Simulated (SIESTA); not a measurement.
# ZnCdSeS under changes of volume

One of the cells (24.940 Å³/atom); the others are scaled copies at fixed shape and fractional positions:

```
Cd Se Zn S
1.0
     4.10752    0.00000    0.00000
    -2.05376    3.55722    0.00000
     0.00000    0.00000    6.82765
Cd Se Zn S
1 1 1 1
Cartesian
  0.0000 0.0000 3.5297
  0.0000 2.3715 2.4140
  0.0000 2.3715 6.7560
  0.0000 0.0000 6.0900
```

The cell comes from a database or a generator and needn't be the stable form of this composition.

| Property | Result |
| --- | --- |
| Program | SIESTA 5.4.2 |
| Functional | LDA |
| Potentials or basis | PseudoDojo 0.4 standard (LDA files) |
| Basis | DZP (energy shift 0.003 Ry; two zetas on semicore shells) |
| Grid cutoff | 800 Ry |
| Energy shift | 0.003 Ry |
| k mesh | 8 × 8 × 4 |
| Occupations | fermi-dirac, width 0.05 eV |
| Spin | no spin polarisation |

```tsv
volume (Å³/atom)	energy over the lowest point (meV/atom)	pressure (GPa)	gap on the mesh (eV)	largest force (eV/Å)
23.444	0.00	-1.6	0.75	0.115
23.943	6.95	-2.9	0.68	0.108
24.442	17.67	-4.0	0.60	0.142
24.940	?	?	?	?
25.439	48.75	-5.9	0.47	0.202
25.938	68.35	-6.7	0.40	0.226
26.437	90.24	-7.4	0.34	0.249
```

Problem. What does the run at 24.940 Å³/atom give?

Solution. Energy over the lowest point 31.73 meV/atom; pressure -5.0 GPa; gap on the mesh 0.53 eV; largest force 0.174 eV/Å.

Worked out: A Birch-Murnaghan fit of order 3 (a polynomial in V^(-2/3)) to the other rows has its minimum at 22.91 Å³/atom, just outside them, with B0 = V·E''(V) = 73 GPa and B' = 4.8 at fixed shape and positions, which overstates the stiffness. It gives 31.73 meV/atom at 24.940 Å³/atom, against the run's 31.73, and -dE/dV = -5.0 GPa, against -5.0. A straight line through the other rows of the gap, of slope -3.43 eV per unit of ln V (its deformation potential), gives 0.54 eV, against the run's 0.53.

Energies are extrapolated to zero smearing.

Caveats: short orbitals over semicore shells can move pressures by several GPa; the valence orbitals were made in a potential fitted to the semicore shell under them, which widens gaps by tenths of an eV or more; the basis of atomic orbitals isn't converged, which shifts pressures, moduli and gaps.

A mesh can miss the band edges. Spin-orbit coupling on Cd, Se is left out.

Timing: 7 timed runs behind this (LDA single point; inputs of 4 atoms) took 69 to 72 s of wall time each (median 70 s), on one thread of Intel Xeon 6975P-C (Granite Rapids). Launch command of the longest: `siesta ZnCdSeS.fdf > ZnCdSeS.out 2>&1`. The hosts were shared with other jobs.
